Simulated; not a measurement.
# LiMg: convergence with ecutfock ratio

The system is LiMg.

```
Mg Li
1.0
     3.41533    0.00000    0.00000
     0.00000    3.41533    0.00000
     0.00000    0.00000    3.41533
Mg Li
1 1
Direct
  0.50000 0.50000 0.50000
  0.00000 0.00000 0.00000
```

The cell comes from a database or a generator and needn't be the stable form of this composition.

```yaml
Program: an electronic-structure code
Task: convergence study
Functional: PBE0
Potentials_or_basis: built-in PAW
Cutoff: 420 eV
Density_cutoff: 1680 eV
k_mesh: 4 × 4 × 4
Occupations: fermi-dirac, width 0.1 eV
Spin: no spin polarisation
```

These are the settings of the first run; the series varies ecutfock ratio, with any setting tied to it.

Hardware: 2 threads of Intel(R) Xeon(R) 6975P-C (Granite Rapids) (shared host).

| ecutfock ratio | energy less the tightest run, at zero smearing (meV/atom) | SCF cycles | CPU time (s) | peak memory (GiB) |
| --- | --- | --- | --- | --- |
| 1 | 18.79 | 14 | 3.7 | 0.51 |
| 2 | 0.07 | 16 | 4.6 | 0.53 |
| 3 | 0.00 | 16 | 5.8 | 0.59 |
| 4 | 0.00 | 16 | 5.6 | 0.57 |

Against the tightest run, the energy stays within 1 meV/atom from 2 on. The tightest run that finished is the yardstick and may itself not be fully converged.

Caveat, for the tightest run too: the k mesh is coarse (spacing up to 0.46 Å⁻¹), so the values aren't converged, least of all with exact exchange.
